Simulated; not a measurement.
P in place of Sb: TmSb and TmP

Computed with DFT PBE, scalar-relativistic, plane waves, PAW, and for the lanthanide a 4f-in-core norm-conserving potential. All cells share a 690 eV cutoff and Γ-centred k meshes spaced about 0.3 Å⁻¹ or finer (0.25 for metals, 2π included). No spin polarisation.

Formation energies are uncorrected and refer to the elements' standard structures at the same level. The references include black phosphorus.

TmSb in the rock salt type (Fm-3m (No. 225); COD) has a = 6.119 Å, 28.64 Å³/atom, shortest distance 3.06 Å (Tm–Sb), formation energy -1.09 eV/atom, no gap on its mesh:

```
CELL_PARAMETERS angstrom
0.00000 3.05953 3.05953
3.05953 0.00000 3.05953
3.05953 3.05953 0.00000
ATOMIC_POSITIONS crystal
Tm 0.50000 0.50000 0.50000
Sb 0.00000 0.00000 0.00000
```

Problem. Predict cell, gap and energy of TmP in the same type.

Solution. TmP (Materials Project) has a = 5.575 Å, 21.66 Å³/atom, shortest distance 2.79 Å (Tm–P), formation energy -1.62 eV/atom, no gap on its mesh. The volume per atom changes by -24.4 % and the formation energy by -0.53 eV/atom (from unrounded values). The covalent radius goes from 1.39 Å (Sb) to 1.07 Å (P), a change of -0.32 Å, and the nearest contact of that site goes from 3.06 Å (Sb–Tm) to 2.79 Å (P–Tm); the electronegativity goes from 2.05 to 2.19.

```
CELL_PARAMETERS angstrom
0.00000 2.78761 2.78761
2.78761 0.00000 2.78761
2.78761 2.78761 0.00000
ATOMIC_POSITIONS crystal
Tm 0.50000 0.50000 0.50000
P 0.00000 0.00000 0.00000
```

These runs have no spin–orbit coupling, which can matter for Sb. The reference form of P is held partly by dispersion forces, which this level lacks. A negative formation energy doesn't yet make a cell stable against other compositions. Some types were kept out of the candidates beforehand, so the set may lack a known form.

The lanthanide is trivalent by construction, without f bands, f moments or other valences. The reference runs of the other elements, and any phases without the lanthanide, used 420 eV, which shifts energies against them by under 10 meV/atom. The lanthanide's reference is the lowest of its hcp, dhcp and fcc cells.
